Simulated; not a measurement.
Input and command of a plane-wave DFT calculation:

```yaml
crystal:
  lattice:
    - [5.45743621, 0.0, 0.0]
    - [0.0, 3.92589762, 0.0]
    - [0.0, 0.0, 7.37607685]
  atoms:
    - { symbol: Si, position: [0.27675216, 0.25, 0.89373504] }
    - { symbol: Si, position: [0.72324784, 0.75, 0.10626496] }
    - { symbol: Si, position: [0.77675216, 0.25, 0.60626496] }
    - { symbol: Si, position: [0.22324784, 0.75, 0.39373504] }
    - { symbol: Rh, position: [0.52696495, 0.75, 0.80362068] }
    - { symbol: Rh, position: [0.47303505, 0.25, 0.19637932] }
    - { symbol: Rh, position: [0.02696495, 0.75, 0.69637932] }
    - { symbol: Rh, position: [0.97303505, 0.25, 0.30362068] }
    - { symbol: Rh, position: [0.84095298, 0.25, 0.93007797] }
    - { symbol: Rh, position: [0.15904702, 0.75, 0.06992203] }
    - { symbol: Rh, position: [0.34095298, 0.25, 0.56992203] }
    - { symbol: Rh, position: [0.65904702, 0.75, 0.43007797] }
basis:
  ecutwfc: 420
kpoints:
  mp_grid: { grid: [4, 6, 4] }
hamiltonian:
  xc: pbe
scf:
  occupations: { method: gaussian, width: 0.1 }
  lower_state_search: "off"
output:
  forces: true
  stress: true
  eigenvalues: true
```

```bash
dft run input.yaml --threads 1 --pin off --max-ram 2560MiB --backend cpu --events-out ev --progress --plain --runs-dir out
```

Processor: Arm Neoverse V2, 1 thread, on a host shared with other jobs.

How long does it run, and how much memory does it take?

About 29 s on 1 thread of Arm Neoverse V2 (shared host), peak memory 0.62 GiB. It solves 92 bands at 36 k points (the mesh reduced by the symmetry that the task leaves, which can be less than the crystal's) with about 3075 plane waves, in 6 SCF iterations.
